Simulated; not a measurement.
# MgO: band structure with r2SCAN

**Experimental background.**

From “Electronic structure of alkaline earth and post-transition metal oxides”, 2009, arxiv:0908.1581, for a bulk crystal of MgO: band gap 7.83 eV.

Crystal: MgO.

```xyz
2
Lattice="0.0000 2.0970 2.0970 2.0970 0.0000 2.0970 2.0970 2.0970 0.0000" Properties=species:S:1:pos:R:3 pbc="T T T"
Mg    0.0000    0.0000    0.0000
O     2.0970    2.0970    2.0970
```

The cell is a database's computed one.

- Program: an electronic-structure code
- Task: band structure
- Functional: r2SCAN
- Potentials or basis: all-electron LAPW, scalar-relativistic
- Cutoff: 316 eV (chosen from the basis error)
- Basis error allowed: 0.001 eV/atom
- k mesh: 11 × 11 × 11
- Occupations: fermi-dirac, width 0.05 eV
- Spin: no spin polarisation

- Pressure: 1.2 GPa
- Band gap on the k mesh: 5.76 eV, direct
- Band gap along the path: 5.76 eV, direct

Levels at the corners of the path, in eV from the valence-band top:
```
point  band 6  band 7  band 8  band 9  band 10  band 11  band 12  band 13
    Γ  -18.26    0.00    0.00    0.00     5.76    16.93    16.93    16.93
    X  -16.74   -4.13   -1.38   -1.38    10.07    11.27    14.46    20.65
    W  -16.67   -2.99   -2.99   -1.79    12.81    12.81    13.58    16.90
    K  -16.71   -3.53   -2.73   -1.18    11.15    13.14    13.80    19.70
    Γ  -18.26    0.00    0.00    0.00     5.76    16.93    16.93    16.93
    L  -16.95   -4.66   -0.69   -0.69     8.91    13.98    17.64    17.64
    U  -16.71   -3.53   -2.73   -1.18    11.15    13.14    13.80    19.70
    W  -16.67   -2.99   -2.99   -1.79    12.81    12.81    13.58    16.90
```

It took 7.8 s on 1 thread of Arm Neoverse V2, on a shared host, peak memory 0.31 GiB.

Against the measured gap of MgO, 7.83 eV (quoted in “Electronic structure of alkaline earth and post-transition metal oxides”, 2009, arxiv:0908.1581), the calculated 5.76 eV is off by -2.07 eV. The value is that of r2SCAN, without temperature or zero-point motion. The cell is a database's relaxed one, not the measured one, which moves gaps too.
